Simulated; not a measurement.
Magnetic orders of KCrF₃

Theory: DFT PBE, scalar-relativistic, plane waves, PAW.

```yaml
crystal:
  lattice:
    - [-3.02615, 3.02615, 4.01098]
    - [3.02615, -3.02615, 4.01098]
    - [3.02615, 3.02615, -4.01098]
  atoms:
    - { symbol: K, position: [0.25000, 0.25000, 0.00000] }
    - { symbol: K, position: [0.75000, 0.75000, 0.00000] }
    - { symbol: Cr, position: [0.50000, 0.00000, 0.50000] }
    - { symbol: Cr, position: [0.00000, 0.50000, 0.50000] }
    - { symbol: F, position: [0.75000, 0.25000, 0.50000] }
    - { symbol: F, position: [0.25000, 0.75000, 0.50000] }
    - { symbol: F, position: [0.73200, 0.23200, 0.96400] }
    - { symbol: F, position: [0.23200, 0.26800, 0.50000] }
    - { symbol: F, position: [0.26800, 0.76800, 0.03600] }
    - { symbol: F, position: [0.76800, 0.73200, 0.50000] }
```

```json
{"plane-wave cutoff": "420 eV", "Γ-centred k-mesh": "8×8×8", "occupation rule": "Gaussian smearing, 0.1 eV", "list of starting moments (μB, in atom order)": "0 0 3 3 0 0 0 0 0 0", "check for lower electronic states after the SCF": "off"}
```

Each order was relaxed in cell and atoms. Site moments are spin moments in atom-centred spheres that scale with the neighbour distance. The states are those that the runs reached from these starts; a lower one can exist. No antiferromagnetic start is among these.

Starts tried: no spin; ferromagnetic. Which state comes out lowest, and what are the moments?

The lowest state is ferromagnetic, reached from the start “ferromagnetic”, with site moments (μB) Cr +3.07 (×2).

| start | ends | energy above lowest (meV/atom) | site moments (μB) | gap on mesh (eV) | volume (Å³/atom) |
| --- | --- | --- | --- | --- | --- |
| no spin | non-magnetic | 402 | none over 0.05 | metal | 13.36 |
| ferromagnetic | ferromagnetic | 0.00 | Cr +3.07 (×2) | 0.10 | 15.26 |

Symmetry holds off the tilts and polar distortions that many cubic perovskites undergo.

Cost: 2 runs of about 32 core-minutes in all, on Intel Xeon Processor @ 2.50GHz (Skylake/Cascade Lake) (shared hosts).